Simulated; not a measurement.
## HfBe₂: checking dH/dP = V

These are results of DFT PBE, scalar-relativistic, plane waves, PAW, not measurements. (420 eV cutoff, 12×12×14 k-mesh, Gaussian smearing of 0.10 eV, no spin polarisation)

Starting point, cell and atoms relaxed:

```
Hf Be
1.0
     3.77649    0.00000    0.00000
    -1.88824    3.27053    0.00000
     0.00000    0.00000    3.18825
Hf Be
1 2
Cartesian
  0.0000 0.0000 0.0000
  0.0000 2.1804 1.5941
  1.8882 1.0902 1.5941
```

Cell and atoms were relaxed at each target pressure within the start's symmetry (P6/mmm), at zero temperature; other phases can be more stable under pressure. H = E + PV with P the target; E is the free energy at the smearing used, whose derivative the pressure is, per atom and counted from zero pressure. The mesh named is that at zero pressure; some other pressures ran on another.

Spin–orbit coupling is left out, which can shift energies with elements as heavy as these.

| P (GPa) | V (Å³/atom) | E − E0 (meV) | H − H0 (meV) |
| --- | --- | --- | --- |
| 0 | 13.126 | 0.0 | 0.0 |
| 3 | 12.831 | 2.7 | 242.9 |
| 8 | 12.398 | 17.3 | 636.3 |
| 15 | 11.888 | 53.5 | 1166.5 |
| 30 | 11.042 | 170.5 | 2238.0 |
| 60 | 9.888 | 486.3 | 4189.5 |

Thermodynamics gives dH/dP = V along a relaxed path. Integrate V over P by the trapezoid rule and compare with the computed enthalpies.

With 1 eV/Å³ = 160.22 GPa, each step adds the mean volume times ΔP / 160.22:
```tsv
P (GPa)	∫V dP (meV)	H − H0 (meV)	difference (meV)
3	243.0	242.9	0.1
8	636.7	636.3	0.3
15	1167.2	1166.5	0.7
30	2240.6	2238.0	2.6
60	4200.1	4189.5	10.6
```

V(P) curves upward, so the trapezoid rule runs high; integrating a smooth curve through the same points puts that excess at about 10.6 meV at 60 GPa, against the 10.6 meV found.

At 60 GPa, how much of the enthalpy change is stored energy and how much is the PV term?

E rises by 486 meV/atom and PV is 60 × 9.888 / 160.22 = 3703 meV/atom, so PV makes 88 % of ΔH. So between rival structures at high pressure a small difference in volume can outweigh the difference in energy: 1 % of this volume is worth 37.0 meV/atom at this pressure.

What bulk modulus do the lowest pressures give, and how is the compression shared among the axes?

From the pressures that the runs reached, -2.99 GPa (13.453 Å³) and 2.97 GPa (12.831 Å³), B = −ΔP/Δln V = 5.96 / 0.0473 = 126 GPa, a mean over that range. The linear compressibilities −Δln(length)/ΔP are 2.74 along a, 2.74 along b, 2.46 along c (in TPa⁻¹). With fixed angles they add up to 1/B: 7.94 against 7.94. Softest: a and b, at 35 % of the volume change per axis.

Run times: 7 of the runs behind this (inputs of 3 atoms) took 16 to 26 s of wall time each (median 19 s), on one thread (processor not recorded). Of these: PBE cell relaxation, 20 s. The program was a development build.
